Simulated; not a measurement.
Crystal: Cu3Pd.

```
Pd Cu
1.0
     3.69700    0.00000    0.00000
     0.00000    3.69700    0.00000
     0.00000    0.00000    3.65900
Pd Cu
1 3
Direct
  0.00000 0.00000 0.00000
  0.50000 0.50000 0.00000
  0.50000 0.00000 0.50000
  0.00000 0.50000 0.50000
```

* Program: an electronic-structure code
* Task: relaxation of cell and atoms
* Functional: PBEsol
* Potentials or basis: built-in PAW earlier set
* Cutoff: 700 eV (not typed: the program's choice for these potentials)
* k mesh: 7 × 7 × 7
* Occupations: fermi-dirac, width 0.05 eV
* Spin: no spin polarisation

At the start: volume 12.50 Å³/atom.

Question: How do energy, volume and symmetry change on relaxing?

Answer: It ends after 6 steps and the volume is 12.21 Å³/atom (-2.3 %); space group Pm-3m (No. 221, to 0.05 Å).

Step by step:
```tsv
step	energy change (eV)	largest force (eV/Å)	volume (Å³)
1	0.0000	0.0000	50.01
2	-0.0139	0.0000	49.13
3	-0.0150	0.0000	48.82
4	-0.0151	0.0000	48.83
5	-0.0152	0.0000	48.85
6	-0.0152	0.0000	48.85
```

Final structure:
```xyz
4
Lattice="3.6559 0.0000 0.0000 0.0000 3.6559 0.0000 0.0000 0.0000 3.6547" Properties=species:S:1:pos:R:3 pbc="T T T"
Pd    0.0000    0.0000    0.0000
Cu    1.8279    1.8279    0.0000
Cu    1.8279    0.0000    1.8274
Cu    0.0000    1.8279    1.8274
```

Caveat: the plane-wave basis is chosen anew once the cell has moved, so the energies of steps on either side of that aren't comparable; the PAW data sets come from PBE, with cores solved anew for the run's functional, which leaves a small shift of forces and pressure.

Run time: the PBEsol cell relaxation behind this (4 atoms in its input) took 40 s (wall time) on 2 threads of Arm Neoverse V1, with a peak memory of 0.44 GiB. Command: `dft run input.yaml --threads 2 --pin off --max-ram 5632MiB --backend cpu --events-out ev --progress --plain --runs-dir out`. The host was shared with other jobs. The program was a development build.
